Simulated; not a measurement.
# SiO2 (P3_221): settings compared

Aim: see how the results for SiO2 move with the level of theory and the settings. Levels: PBEsol+D3(BJ), RPBE+D3(BJ). Tasks: relaxation of cell and atoms.

Everything below comes from runs of the program. Logs are shortened: lines on timing, memory, paths and dates and some standing lists are left out, and cuts for length are marked.

## Step 1: The structure

Symmetry: P3_221, No. 154, trigonal system. The conventional cell has a = 4.917 Å, b = 4.917 Å, c = 5.432 Å, α = 90.00°, β = 90.00°, γ = 120.00°. Around Si (site symmetry 2) lie 4 O at 1.61 to 1.62 Å. Around O (site symmetry 1) lie 2 Si at 1.61 to 1.62 Å.

The cell comes from a database or a generator and needn't be the stable form of this composition.

## Step 2: Relaxation of cell and atoms, PBEsol+D3(BJ)

Input file input.yaml:

```yaml
crystal:
  lattice:
    - [4.9165578074, 0.0, 0.0]
    - [-2.4582789037, 4.2578639604, 0.0]
    - [0.0, 0.0, 5.4316252501]
  atoms:
    - { symbol: Si, position: [0.46879823, 0.0, 0.6666666667] }
    - { symbol: Si, position: [0.53120177, 0.53120177, 0.0] }
    - { symbol: Si, position: [0.0, 0.46879823, 0.3333333333] }
    - { symbol: O, position: [0.73143979, 0.14453836, 0.4521804] }
    - { symbol: O, position: [0.85546164, 0.58690143, 0.1188470667] }
    - { symbol: O, position: [0.41309857, 0.26856021, 0.7855137333] }
    - { symbol: O, position: [0.26856021, 0.41309857, 0.2144862667] }
    - { symbol: O, position: [0.58690143, 0.85546164, 0.8811529333] }
    - { symbol: O, position: [0.14453836, 0.73143979, 0.5478196] }
hamiltonian:
  xc: pbesol
  pseudopotentials: { kind: paw }
  dispersion: d3bj
kpoints:
  mp_grid: { grid: [6, 6, 5] }
scf:
  occupations: { method: fermi_dirac, width: 0.05 }
output:
  forces: true
  stress: true
  eigenvalues: true
  write_density: true
  write_potential: true
  elf: true
  volumetric_format: npy
relax:
  f_tol: 0.01
  max_steps: 40
  cell: { stress_tol: 0.05 }
```

Potentials or basis: built-in PAW.

Launch:

```sh
$ dft run input.yaml --threads 4 --pin off --max-ram 11264MiB --backend cpu --events-out ev --progress --plain --runs-dir out
```

Standard output:

```text
Warning: RAYON_NUM_THREADS=4 ignored (pool sized by the plan → 4); use --threads N
Engine: dft, x86_64-unknown-linux-gnu
Pseudopotentials: kind: paw
Pseudopotential: Si, paw, valence charge 4, recommended cutoff 420 eV (normal), Si.paw
Pseudopotential: O, paw, valence charge 6, recommended cutoff 420 eV (normal), O.paw
Functional definition: PBEsol
  exchange = pbesol_x
  correlation = pbesol_c
Crystal: 9 atoms, lattice volume = 113.706 Å³
Basis set: ecut = 420 eV, 2209 PW (Γ), exchange–correlation on 72×72×80 points (8 copies of the dense FFT grid, shifted against one another)
Bands: 33, of which v1, the nominal top of the filled ones, is band 24 counted from 1 (23 counted from 0)
Symmetry: 6 space group operations
Space group: P3221 (ITA 154), of the structure as read, at distance tolerance 4.8e-5 Å
k-points: 27 of 180 (time reversal used)
Non-local potential: Si, projectors of the file, l = 0: 2, l = 1: 2, l = 2: 2
Non-local potential: O, projectors of the file, l = 0: 2, l = 1: 2, l = 2: 1
PAW form: soft (Blöchl's): semilocal exchange-correlation on the pseudo side does not see the compensation charge
PAW frozen core: Si, regenerated for the run's functional, and the local potential with it (the file was generated under x = pbe(κ = 0.804, μ = 0.2195149727645171), c = pbe(β = 0.06672455060314922))
PAW frozen core: O, regenerated for the run's functional, and the local potential with it (the file was generated under x = pbe(κ = 0.804, μ = 0.2195149727645171), c = pbe(β = 0.06672455060314922))
PAW one-centre angular grid: Si, 110 points (default); XC on 64 Gauss nodes
PAW one-centre angular grid: O, 110 points (default); XC on 64 Gauss nodes
Initial density: superposition of atomic densities (neutral atoms: chi_scale 0, normalization atom), corrected by the library's trained network
Initial wavefunctions: pseudopotential atomic-orbital guess
Functional: x = pbesol(κ = 0.804, μ = 0.12345679012345678), c = pbesol(β = 0.046)
SCF iter   1: F=—  HF=-5240.876981 eV  |F-HF|=—  |Δ(HF+E_count)|=         —  Δρ=1.21e-2  dr2=1.27e-1  ethr=1.77e-3  ⟨swp⟩=6.9  Hψ=4893  notcnv=0  defer=25
preconditioner: auto → Resta (q_TF=auto, 2.363 Å⁻¹)  ε∞=3.1  [insulator: Δε(μ)=5.715 eV  Ē_g=16.735 eV  σ=0.050 eV  W_gap=1.00  n_scr=22 (ndim 8)  ℏωp=24.1 eV  f_vac=0.112  D(μ)=0.00/eV (n_scr^D=0)  ε∞_Penn≈3.1]
SCF iter   2: F=—  HF=-5240.840866 eV  |F-HF|=—  |Δ(HF+E_count)|=   3.61e-2  Δρ=1.62e-3  dr2=1.13e-3  ethr=2.66e-4  ⟨swp⟩=2.1  Hψ=1733  notcnv=0  defer=70
SCF iter   3: F=—  HF=-5240.841276 eV  |F-HF|=—  |Δ(HF+E_count)|=   4.10e-4  Δρ=7.77e-4  dr2=4.34e-4  ethr=2.35e-6  ⟨swp⟩=2.8  Hψ=1515  notcnv=0  defer=70
SCF iter   4: F=—  HF=-5240.841518 eV  |F-HF|=—  |Δ(HF+E_count)|=   2.41e-4  Δρ=1.75e-4  dr2=3.30e-5  ethr=9.04e-7  ⟨swp⟩=2.8  Hψ=1242  notcnv=0  defer=70
SCF iter   5: F=—  HF=-5240.841544 eV  |F-HF|=—  |Δ(HF+E_count)|=   2.61e-5  Δρ=2.45e-5  dr2=1.08e-6  ethr=6.88e-8  ⟨swp⟩=3.0  Hψ=1701  notcnv=0  defer=70
[... 94 lines left out ...]
Internal energy: -5240.862073 eV  (E = F + TS)
E sigma→0 (E₀):  -5240.862073 eV
Fermi energy:    5.654890 eV
--- Per-component energies (eV) ---
  E_band       = -196.576538
  E_kinetic    = 1203.481054
  E_local      = -2860.032686  (includes V_loc(G=0)·N_el)
  E_nonlocal   = 363.261163
  E_hartree    = 1016.389789
  E_xc         = -605.090796
  E_vxc        = -706.591613  (∫ρ·V_xc dr)
  E_paw        = -2417.623973  (= ΣΔE_a)
  E_vpaw       = -229.489547  (= ΣTr[D̂ρ^β])
  E_aug_tail   = 0.015548  (compensation charges beyond the density's cutoff)
  E_ewald      = -1940.527907
  E_disp       = -1.040674  (pairwise vdW)
  E_core_change = 0.306409  (= ΣΔE_core)
  E_smearing   = -0.000000  (= −TS)
  E_closure    = -0.000000  (closes the sum)
  Σ components = -5240.862073   (vs F -5240.862073, Δ=0.00e0)
--- Forces (eV/Å), atoms counted from 1 ---
  atom   1  Si    -0.00090034    -0.00000000     0.00000000
  atom   2  Si     0.00045017     0.00077971     0.00000000
  atom   3  Si     0.00045017    -0.00077971    -0.00000000
  atom   4  O      0.00004976    -0.00069670     0.00109880
  atom   5  O      0.00057848     0.00039145     0.00109880
  atom   6  O     -0.00062824     0.00030525     0.00109880
  atom   7  O      0.00057848    -0.00039145    -0.00109880
  atom   8  O      0.00004976     0.00069670    -0.00109880
  atom   9  O     -0.00062824    -0.00030525    -0.00109880
  max |Σ_I F_I| component: 3.24e-17 eV/Å
--- Stress (GPa, compression-positive) ---
       -0.025745      -0.000000      -0.000000
       -0.000000      -0.025745       0.000000
       -0.000000       0.000000      -0.020439
  P = ⅓ Tr σ = -0.0240 GPa (-0.240 kbar)
--- Band table (eV; the first three rows and the last of 27) ---
  k-point 0: bands = ["-16.6534", "-15.0930", "-15.0930", "-14.4228", "-14.4228", "-14.4037", "-5.4358", "-5.4358", "-2.7355", "-2.6523", "-2.4761", "-2.4761", "-0.3109", "-0.3109", "0.0087", "0.2362", "1.2650", "1.2650", "1.3200", "1.6070", "1.6070", "1.7722", "2.3871", "2.3871", "8.4846", "11.7771", "11.7771", "12.4674", "12.4674", "13.6375", "14.1587", "14.8045", "14.8045"]
  k-point 1: bands = ["-16.5722", "-15.5414", "-14.7161", "-14.4294", "-14.4096", "-14.4074", "-6.0821", "-4.6349", "-2.8872", "-2.7078", "-2.6823", "-2.1853", "-0.4182", "-0.0938", "0.0476", "0.3816", "1.0838", "1.1664", "1.2563", "1.3043", "1.5663", "1.8883", "2.4365", "2.5268", "8.8932", "11.5953", "11.8662", "11.9882", "12.7808", "13.4405", "13.8815", "14.4882", "14.6894"]
  k-point 2: bands = ["-16.3380", "-15.9787", "-14.4974", "-14.4263", "-14.4167", "-14.3991", "-6.4437", "-3.8455", "-3.2370", "-2.8301", "-2.8068", "-1.9498", "-0.2474", "0.0017", "0.0676", "0.5758", "0.8260", "0.8330", "1.0550", "1.2495", "1.4152", "2.1782", "2.4654", "2.5726", "9.8938", "11.0577", "11.6554", "11.8519", "12.5756", "13.2266", "14.0491", "14.1231", "14.3254"]
  k-point 26: bands = ["-16.0201", "-15.5128", "-15.2944", "-14.5355", "-14.5039", "-14.4693", "-5.1375", "-4.6587", "-3.7950", "-2.4922", "-2.2539", "-2.2210", "-0.6228", "-0.1639", "-0.1398", "0.6863", "0.7434", "0.8038", "1.5534", "1.6326", "1.7469", "2.0101", "2.0658", "2.2244", "11.4415", "12.0915", "12.1961", "12.4841", "12.6687", "12.8094", "13.6102", "13.6418", "14.1521"]
--- Relaxed structure (7 steps of the walk, 7 accepted, 2 SCFs on fresh bases) ---
  F+E_penalty+E_count = -5240.86207260 eV   max|allowed force component| = 1.099e-3 eV/Å   (the final SCF, on the basis selected at the relaxed cell)
  cell:  # Å, volume = 110.7800 Å³
    - [4.874646667035057, 2.361714965923041e-34, -6.343133554844991e-18]
    - [-2.4373233335175284, 4.221567848125503, 3.171566777422495e-18]
    - [-7.007651639797198e-18, -7.965077231251097e-34, 5.383248105013469]
  atoms:
    - { symbol: Si, position: [0.4638793506027259, -1.9804962399504863e-20, 0.6666666666666665] }
    - { symbol: Si, position: [0.536120649397274, 0.536120649397274, 1.2928709796609918e-19] }
    - { symbol: Si, position: [-5.5031960832550804e-17, 0.4638793506027258, 0.33333333333333326] }
    - { symbol: O, position: [0.7221450734831265, 0.13141241156886757, 0.44345152359285295] }
    - { symbol: O, position: [0.8685875884311323, 0.5907326619142589, 0.11011819025951969] }
    - { symbol: O, position: [0.409267338085741, 0.27785492651687344, 0.7767848569261862] }
    - { symbol: O, position: [0.27785492651687344, 0.409267338085741, 0.22321514307381346] }
    - { symbol: O, position: [0.5907326619142589, 0.8685875884311325, 0.88988180974048] }
    - { symbol: O, position: [0.13141241156886765, 0.7221450734831266, 0.5565484764071467] }
```

rho_z.tsv:

```text
# z_ang	rho[e/angstrom^3]
# format = dft-planar-average/11
# lattice	4.874646667	0.000000000	-0.000000000
# lattice	-2.437323334	4.221567848	0.000000000
# lattice	-0.000000000	-0.000000000	5.383248105
# sites	9
# site	14	2.261247930	-0.000000000	3.588832070
# site	14	1.306699368	2.263269696	-0.000000000
# site	14	-1.130623965	1.958298152	1.794416035
# site	8	3.199907539	0.554766412	2.387209574
# site	8	2.794251092	2.493818012	0.592793539
# site	8	1.317811370	1.172983424	4.181625609
# site	8	0.356927759	1.727749836	1.201622496
# site	8	0.762584205	3.666801437	4.790454566
# site	8	-1.119511964	3.048584424	2.996038531
0.000000	2.728955e-1
0.149535	3.027851e-1
0.299069	3.756857e-1
0.448604	4.546234e-1
0.598139	5.112574e-1
0.747673	5.424652e-1
[... 28 lines left out ...]
5.084179	3.756857e-1
5.233713	3.027851e-1
```

v_z.tsv:

```text
# z_ang	v_es[eV]	v_tot[eV]
# format = dft-planar-average/11
# xc	pbesol
# density_cutoff_ev	1680
# datasets	Si=:simpson_from_first_knot:soft:shift=-540422	O=:simpson_from_first_knot:soft:shift=-234619
# lattice	4.874646667	0.000000000	-0.000000000
# lattice	-2.437323334	4.221567848	0.000000000
# lattice	-0.000000000	-0.000000000	5.383248105
# sites	9
# site	14	2.261247930	-0.000000000	3.588832070
# site	14	1.306699368	2.263269696	-0.000000000
# site	14	-1.130623965	1.958298152	1.794416035
# site	8	3.199907539	0.554766412	2.387209574
# site	8	2.794251092	2.493818012	0.592793539
# site	8	1.317811370	1.172983424	4.181625609
# site	8	0.356927759	1.727749836	1.201622496
# site	8	0.762584205	3.666801437	4.790454566
# site	8	-1.119511964	3.048584424	2.996038531
0.000000	1.599003e0	-7.818210e0
0.149535	1.519571e0	-7.903822e0
0.299069	1.486343e0	-7.956727e0
0.448604	1.803550e0	-7.658257e0
0.598139	2.127605e0	-7.394352e0
0.747673	2.291601e0	-7.334403e0
[... 28 lines left out ...]
5.084179	1.486343e0	-7.956727e0
5.233713	1.519571e0	-7.903822e0
```

Wall time 52 s (4 threads of Intel Xeon at 2.50GHz (Skylake/Cascade Lake), shared host); peak memory 0.46 GiB.

Results:

| Item | Value |
| --- | --- |
| Free energy | -5240.8621 eV |
| Relaxed volume | 12.31 Å³/atom |
| Relaxed cell | a = 4.875 Å, b = 4.875 Å, c = 5.383 Å, α = 90.00°, β = 90.00°, γ = 120.00° |
| Space group after relaxing (to 0.05 Å) | P3_221 (No. 154) |
| Energy gained by relaxing | 2.3 meV/atom |
| Ionic steps | 9 |
| Pressure after relaxing | 0.0 GPa |
| Band gap on the k mesh | 5.82 eV, indirect (least direct gap 6.10 eV) |

Step by step:
```tsv
step	energy change (eV)	largest force (eV/Å)	volume (Å³)
1	0.0000	0.1798	113.71
2	-0.0031	0.1387	113.84
3	-0.0111	0.0337	113.63
4	-0.0179	0.0305	112.87
5	-0.0286	0.0046	111.28
6	-0.0291	0.0001	111.16
7	-0.0199	0.0003	111.16
8	-0.0217	0.0013	110.78
9	-0.0205	0.0013	110.78
```

Final structure:
```
CELL_PARAMETERS angstrom
4.87465 0.00000 0.00000
-2.43732 4.22157 0.00000
0.00000 0.00000 5.38325
ATOMIC_POSITIONS crystal
Si 0.46388 0.00000 0.66667
Si 0.53612 0.53612 0.00000
Si 0.00000 0.46388 0.33333
O 0.72215 0.13141 0.44345
O 0.86859 0.59073 0.11012
O 0.40927 0.27785 0.77678
O 0.27785 0.40927 0.22322
O 0.59073 0.86859 0.88988
O 0.13141 0.72215 0.55655
```

Caveat: odd divisions of the mesh miss points on the zone boundary, where band edges often lie, so the gap on the mesh can be too wide; the plane-wave basis is chosen anew once the cell has moved, so the energies of steps on either side of that aren't comparable; the pressure holds a Pulay correction of +0.7 GPa for the finite cutoff; the PAW data sets come from PBE, with cores solved anew for the run's functional, which leaves a small shift of forces and pressure. A k mesh can miss the band edges.

## Step 3: Relaxation of cell and atoms, RPBE+D3(BJ)

Edit input.yaml of step 2 so:

```diff
@@ -16,3 +16,3 @@
 hamiltonian:
-  xc: pbesol
+  xc: rpbe
   pseudopotentials: { kind: paw }
```

Potentials or basis: built-in PAW.

Launch:

```sh
$ dft run input.yaml --threads 4 --pin off --max-ram 11264MiB --backend cpu --events-out ev --progress --plain --runs-dir out
```

Run time: 58 s. Hardware: 4 threads of Intel Xeon at 2.50GHz (Skylake/Cascade Lake), shared host; peak memory 0.47 GiB.

It converged, with:

| Item | Value |
| --- | --- |
| Free energy | -5346.0319 eV |
| Relaxed volume | 11.79 Å³/atom |
| Relaxed cell | a = 4.795 Å, b = 4.795 Å, c = 5.330 Å, α = 90.00°, β = 90.00°, γ = 120.00° |
| Space group after relaxing (to 0.05 Å) | P3_221 (No. 154) |
| Energy gained by relaxing | 14.3 meV/atom |
| Ionic steps | 10 |
| Pressure after relaxing | 0.0 GPa |
| Band gap on the k mesh | 6.18 eV, indirect (least direct gap 6.38 eV) |

Step by step:
| step | energy change (eV) | largest force (eV/Å) | volume (Å³) |
| --- | --- | --- | --- |
| 1 | 0.0000 | 0.4033 | 113.71 |
| 2 | -0.0186 | 0.3221 | 113.83 |
| 3 | -0.0782 | 0.1167 | 112.28 |
| 4 | -0.1036 | 0.1630 | 110.34 |
| 5 | -0.1425 | 0.0232 | 107.06 |
| 6 | -0.1434 | 0.0036 | 106.88 |
| 7 | -0.1274 | 0.0037 | 106.88 |
| 8 | -0.1305 | 0.0019 | 106.22 |
| 9 | -0.1308 | 0.0006 | 106.13 |
| 10 | -0.1284 | 0.0006 | 106.13 |

Final structure:
```xyz
9
Lattice="4.7951 0.0000 0.0000 -2.3975 4.1526 0.0000 0.0000 0.0000 5.3301" Properties=species:S:1:pos:R:3 pbc="T T T"
Si    2.1900    0.0000    3.5534
Si    1.3025    2.2560    0.0000
Si   -1.0950    1.8966    1.7767
O     3.1310    0.4703    2.3086
O     2.8222    2.4764    0.5319
O     1.2393    1.2059    4.0853
O     0.4247    1.6763    1.2448
O     0.7335    3.6823    4.7982
O    -1.1582    2.9467    3.0215
```

Levels at points of the mesh, in eV from the valence-band top:
```
            k point  band 22  band 23  band 24  band 25  band 26  band 27
 (0.00, 0.00, 0.00)    -1.06    -0.20    -0.20     6.18     9.40     9.40
(0.00, -0.50, 0.00)    -0.57    -0.30    -0.05     8.49     9.28     9.58
```

Caveat: odd divisions of the mesh miss points on the zone boundary, where band edges often lie, so the gap on the mesh can be too wide; the plane-wave basis is chosen anew once the cell has moved, so the energies of steps on either side of that aren't comparable; the pressure holds a Pulay correction of +0.6 GPa for the finite cutoff; the PAW data sets come from PBE, with cores solved anew for the run's functional, which leaves a small shift of forces and pressure.
